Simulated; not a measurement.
## Sr3Mg: what symmetry allows forces and stress to be

```
CELL_PARAMETERS angstrom
4.02247 0.08437 0.00000
0.12723 6.17794 0.00000
0.00000 0.00000 6.53329
ATOMIC_POSITIONS crystal
Sr 0.00000 0.00000 0.01281
Sr 0.50000 0.00000 0.46822
Sr 0.50000 0.50000 0.89575
Mg 0.00000 0.50000 0.28988
```

Method: DFT PBE, scalar-relativistic, plane waves, PAW.

Settings: cutoff 420 eV, Γ-centred mesh 10×8×6 on the computed 4-atom cell, Gaussian smearing of 0.10 eV; no spin polarisation.

This distorted cell has space group P2, with 2 operations.

**Question.** Without a calculation: in which directions can each atom feel a force?

**Answer.** A force must be left unchanged by every operation that keeps its atom in place, so it lies in the space that those operations leave fixed. Atoms that the group maps onto each other feel forces of one size.
```json
{"atom": "Sr1", "site symmetry": "2", "operations at the site": "2", "equivalent to atom": "1", "allowed force (Cartesian)": "along (0.00, 0.00, 1.00)"}
{"atom": "Sr2", "site symmetry": "2", "operations at the site": "2", "equivalent to atom": "2", "allowed force (Cartesian)": "along (0.00, 0.00, 1.00)"}
{"atom": "Sr3", "site symmetry": "2", "operations at the site": "2", "equivalent to atom": "3", "allowed force (Cartesian)": "along (0.00, 0.00, 1.00)"}
{"atom": "Mg4", "site symmetry": "2", "operations at the site": "2", "equivalent to atom": "4", "allowed force (Cartesian)": "along (0.00, 0.00, 1.00)"}
```

That leaves 4 independent force components of 12, tied by 1 condition that the forces sum to zero, so 3 remain. A relaxation in this cell that keeps the symmetry moves the atoms in these directions alone.

**Question.** And the stress tensor?

**Answer.** It must be invariant under the point group, which leaves 4 independent components: yz, xz vanish.

**Question.** Do the computed values obey this?

**Answer.** Yes. Forces (eV/Å):
```
Sr1  0.000  0.000 -0.551
Sr2  0.000  0.000  0.461
Sr3  0.000  0.000 -0.891
Mg4  0.000  0.000  0.981
```

Stress (GPa, compression positive, xx yy zz yz xz xy): 3.50 1.89 3.36 0.00 0.00 -0.41. The program imposes the same operations on density, forces and stress, so this confirms the analysis and is no independent test of the calculation.

Time and hardware: the PBE single point behind this (4 atoms in its input) took 37 s of wall time on one thread (processor not recorded). Command: `dft run input.yaml --threads 1 --pin off --max-ram 1331MiB --backend cpu --events-out ev --progress --plain --runs-dir out`. The program was a development build.
